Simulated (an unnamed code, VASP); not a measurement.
# TePt: VASP beside the unnamed code

```
Te Pt
1.0
     1.98576    1.14648    6.54793
    -1.98576    1.14648    6.54793
     0.00000   -2.29295    6.54793
Te Pt
2 2
Direct
  0.60052 0.60052 0.60052
  0.39948 0.39948 0.39948
  0.87070 0.87070 0.87070
  0.12930 0.12930 0.12930
```

Alike in both runs: functional PBE; dispersion D3(BJ); k mesh 12 × 12 × 12; occupations gaussian, width 0.1 eV; no spin polarisation.

The unnamed code relaxed the structure, and its values are those at the end. VASP's run is a single point on that final structure, the one shown.

|  | VASP | unnamed code |
| --- | --- | --- |
| version | VASP 6.6.1 | unnamed code |
| potentials or method | VASP PAW PBE potentials, release 64 (Te, Pt) | scalar-relativistic, plane waves, PAW |
| plane-wave cutoff (eV) | 520 | 420 |
| valence electrons in the cell | 32 | 68 |

The unnamed code gave:

| Property | Result |
| --- | --- |
| gap on the k mesh at the Fermi level (eV) | none |
| pressure (GPa) | 0.0 |
| rms of the force components (eV/Å) | 0.002 |

What did VASP give for the same quantities?

gap on the k mesh at the Fermi level (eV): none; pressure (GPa): -0.3; rms of the force components (eV/Å): 0.011.

A gap of «none» marks a metal or a gap that the smearing closes. With one functional, cell and mesh, what is left measures potentials, basis and numerics. The two sets of potentials don't hold the same shells in valence.

Caveats: pairwise dispersion overbinds metals, which lowers pressure and volume. The runs have no spin-orbit coupling, so splittings on Pt, Te are missing.

Run times:

|  | VASP | unnamed code |
| --- | --- | --- |
| wall time | not given | 113 s |
| run on | 1 core | 2 threads |
| processor | AMD EPYC 9R14 (Zen 4) | Intel Xeon Platinum 8259CL (Skylake/Cascade Lake) |
| launch command | `mpirun -np 1 vasp_std > vasp.out` | `dft run input.yaml --threads 2 --pin off --max-ram 5120MiB --backend cpu --events-out ev --progress --plain --runs-dir out` |

Each time is that of a single run on a shared host, so it is rough. The unnamed code's time covers its whole relaxation, of 7 steps. The unnamed code was a development build.
